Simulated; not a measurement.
The system is NiO2.

```
CELL_PARAMETERS angstrom
2.79878 0.00000 0.00000
-1.39939 2.42382 0.00000
0.00000 0.00000 4.61827
ATOMIC_POSITIONS crystal
Ni 0.00020 0.95081 0.49768
O 0.31023 0.65909 0.28891
O 0.69382 0.34626 0.69721
```

The cell comes from a database or a generator and needn't be the stable form of this composition.

The cell isn't the ideal one: atoms moved at random, drawn with an rms of 0.1 Å.

A run of the program on this cell left the log below. Logs are shortened: lines on timing, memory, paths and dates and some standing lists are left out, and cuts for length are marked.

```text
Warning: RAYON_NUM_THREADS=2 ignored (pool sized by the plan → 2); use --threads N
scf.n_extra_bands = 7 over 15 filled bands (N_el = 30.0): the run solves 22 bands
Engine: dft, aarch64-unknown-linux-gnu
Pseudopotentials: kind: nc
Pseudopotential: Ni, nc, valence charge 18, recommended cutoff 1400 eV (normal), Ni.nc.paw
Pseudopotential: O, nc, valence charge 6, recommended cutoff 1240 eV (normal), O.nc.paw
Functional definition: revPBE
  parameter kappa = 1.245
  parameter beta = 0.06672455060314922
  exchange = pbe_x(kappa = kappa, mu = beta*pi^2/3)
  correlation = pbe_c(beta = beta)
Crystal: 3 atoms, lattice volume = 31.329 Å³
Basis set: ecut = 1400 eV, 3779 PW (Γ), exchange–correlation on 72×72×120 points (8 copies of the dense FFT grid, shifted against one another)
Bands: 22, of which v1, the nominal top of the filled ones, is band 15 counted from 1 (14 counted from 0)
Symmetry: 1 space group operations
Space group: P1 (ITA 1), of the structure as read, at distance tolerance 3.2e-5 Å
Magnetic group: BNS 1.1 (UNI 1), of the structure as read, at distance tolerance 3.2e-5 Å
k-points: 580 of 1152 (time reversal used)
Non-local potential: Ni, projectors of the file, l = 0: 2, l = 1: 2, l = 2: 2
Non-local potential: O, projectors of the file, l = 0: 2, l = 1: 2, l = 2: 1
Initial density: superposition of atomic densities (chi_scale 0.1, normalization cell, long waves kept (reshape's long-wave potential 0.19 eV rms))
Starting moments: Σ|m| = 1 μB on 1 of 3 sites
Initial wavefunctions: pseudopotential atomic-orbital guess
Functional: x = revpbe(κ = 1.245, μ = 0.2195149727645171), c = pbe(β = 0.06672455060314922)
SCF iter   1: F=—  HF=-5566.537793 eV  |F-HF|=—  |Δ(HF+E_count)|=         —  Δρ=2.52e-1 (↑1.39e-1 ↓2.52e-1)  dr2=3.75e1  dr2_m=1.25e0  M=0.065 μB ∫|m|=0.213 μB  β_m=0.30  ethr=3.10e-3  ⟨swp⟩=7.0  Hψ=138014  notcnv=0
preconditioner: auto → none  [metal: Δε(μ)=0.005 eV  Ē_g=18.147 eV  σ=0.020 eV  W_gap=0.13  n_scr=8 (ndim 8)  ℏωp=31.1 eV  f_vac=0.150  D(μ)=1.13/eV (n_scr^D=2)  sad-step TF]
SCF iter   2: F=—  HF=-5561.864474 eV  |F-HF|=—  |Δ(HF+E_count)|=    4.67e0  Δρ=1.13e-1 (↑1.13e-1 ↓1.05e-1)  dr2=2.10e0  dr2_m=5.74e-1  M=0.000 μB ∫|m|=0.350 μB  β_m=0.30  ethr=3.10e-3  ⟨swp⟩=3.3  Hψ=64573  notcnv=0  defer=2233
SCF iter   3: F=—  HF=-5561.727468 eV  |F-HF|=—  |Δ(HF+E_count)|=   1.37e-1  Δρ=7.37e-2 (↑7.37e-2 ↓7.21e-2)  dr2=6.48e-1  dr2_m=3.10e-1  M=0.000 μB ∫|m|=0.314 μB  β_m=0.30  ethr=3.10e-3  ⟨swp⟩=2.1  Hψ=40838  notcnv=0  defer=2386
[... 28 lines left out ...]
SCF converged after 21 iterations
Magnetization: 0.0000 μB (15.0000 up, 15.0000 down)
Absolute magnetization: 0.0000 μB (∫|ρ↑−ρ↓|)
Spin contamination: 0.0000 ħ² per cell (⟨S²⟩ above its minimum at these occupations)
Per-site moments (μB) at R_I (Å): [(-6.168523565407968e-7, 0.7140495400315403), (-3.603536440103137e-7, 0.721294189402781), (6.214986087783605e-7, 0.7140495400315403)]
Free energy (F): -5561.829959 eV
Harris-Foulkes:  -5561.829959 eV  (|F-HF|=1.17e-10)
Internal energy: -5561.829959 eV  (E = F + TS)
E sigma→0 (E₀):  -5561.829959 eV
Fermi energy:    7.659629 eV
--- Per-component energies (eV) ---
  E_band       = -504.785052
  E_kinetic    = 2902.593675
  E_local      = -6325.579059  (includes V_loc(G=0)·N_el)
  E_nonlocal   = -1151.646416
  E_hartree    = 2474.102506
  E_xc         = -847.781912
  E_vxc        = -872.321426  (∫ρ·V_xc dr)
  E_hubbard    = 1.069819  (on-site DFT+U / exact-exchange correction)
  E_vhub       = -6.037237  (the Hubbard potential's part of the band-sum identity)
  E_ewald      = -2614.588571
  E_smearing   = -0.000000  (= −TS)
  E_closure    = -0.000000  (closes the sum)
  Σ components = -5561.829959   (vs F -5561.829959, Δ=0.00e0)
--- Forces (eV/Å), atoms counted from 1 ---
  atom   1  Ni    -1.92891273     3.71790766    -0.68725944
  atom   2  O      1.93388215    -1.25104160    -0.48585930
  atom   3  O     -0.00496590    -2.46687409     1.17311661
  max |Σ_I F_I| component: 8.03e-6 eV/Å
--- Stress (GPa, compression-positive) ---
       10.990163      -4.218657      -9.457909
       -4.218657      16.966489      -5.415244
       -9.457909      -5.415244      11.319786
  P = ⅓ Tr σ = 13.0921 GPa (130.921 kbar)
--- Band table (eV; the first three rows and the last of 1160) ---
  k-point 0 ↑: bands = ["-96.6810", "-57.1551", "-57.0841", "-56.8588", "-12.2815", "-9.8668", "1.2708", "1.6683", "1.8237", "4.2125", "4.2851", "6.2568", "6.6052", "6.7262", "6.8676", "9.3277", "9.8318", "15.2929", "18.7646", "22.3707", "27.0643", "27.9563"]
  k-point 1 ↑: bands = ["-96.6810", "-57.1551", "-57.0841", "-56.8588", "-12.2673", "-9.8921", "1.3390", "1.6719", "1.8256", "4.2108", "4.2851", "6.1727", "6.5099", "6.7202", "6.9378", "9.3343", "9.8296", "15.4741", "18.7073", "22.2797", "27.0776", "27.9348"]
  k-point 2 ↑: bands = ["-96.6810", "-57.1551", "-57.0841", "-56.8588", "-12.2321", "-9.9541", "1.5041", "1.6905", "1.8306", "4.2062", "4.2857", "5.9007", "6.4352", "6.7052", "7.0133", "9.3502", "9.8261", "15.9672", "18.4989", "22.0770", "27.1111", "27.8733"]
  k-point 579 ↓: bands = ["-96.6764", "-57.1978", "-57.1040", "-56.8527", "-10.4736", "-10.2464", "0.4714", "2.3555", "2.7210", "3.3049", "4.4723", "4.8885", "5.1886", "5.7099", "6.0989", "8.9714", "9.4202", "19.5512", "20.5178", "22.4345", "23.7624", "25.3108"]
Occupation matrices written to <dir>
```

Problem. Write the input and the command behind it.

Solution. Projected density of states with revPBE+U, collinear spin, ferromagnetic start. The files as run (others can give the same):

input.yaml
```yaml
crystal:
  lattice:
    - [2.798781865, 0.0, 0.0]
    - [-1.3993909325, 2.4238161948, 0.0]
    - [0.0, 0.0, 4.618273]
  atoms:
    - { symbol: Ni, position: [0.000205, -0.049191, 0.497681], spin: 1.0 }
    - { symbol: O, position: [0.310235, 0.659087, 0.288912] }
    - { symbol: O, position: [0.693817, 0.346257, 0.697214] }
hamiltonian:
  xc: revpbe
  pseudopotentials: { kind: nc }
  hubbard: { sites: [{ species: Ni, l: d, u_eff: 2.0 }], double_counting: fll }
magnetization:
  spin_polarized: true
kpoints:
  mp_grid: { grid: [12, 12, 8] }
scf:
  occupations: { method: gaussian, width: 0.02 }
  n_extra_bands: 7
output:
  forces: true
  stress: true
  eigenvalues: true
  dos: { projected: true, de: 0.05, nscf_kmesh: { grid: [12, 12, 8] } }
```

Potentials or basis: NC.
Command:
```console
$ dft run input.yaml --threads 2 --pin off --max-ram 5120MiB --backend cpu --events-out ev --progress --plain --runs-dir out
```

Caveat: the potentials were made for another functional, which shifts forces and pressure; the magnetic or orbital state may not be the lowest; the starting moments weren't kept.

The run behind this (3 atoms in its input) took 7.4 min of wall time on 2 threads of Arm Neoverse V2, with a peak memory of 3.3 GiB. The host was shared, and the program was a development build.
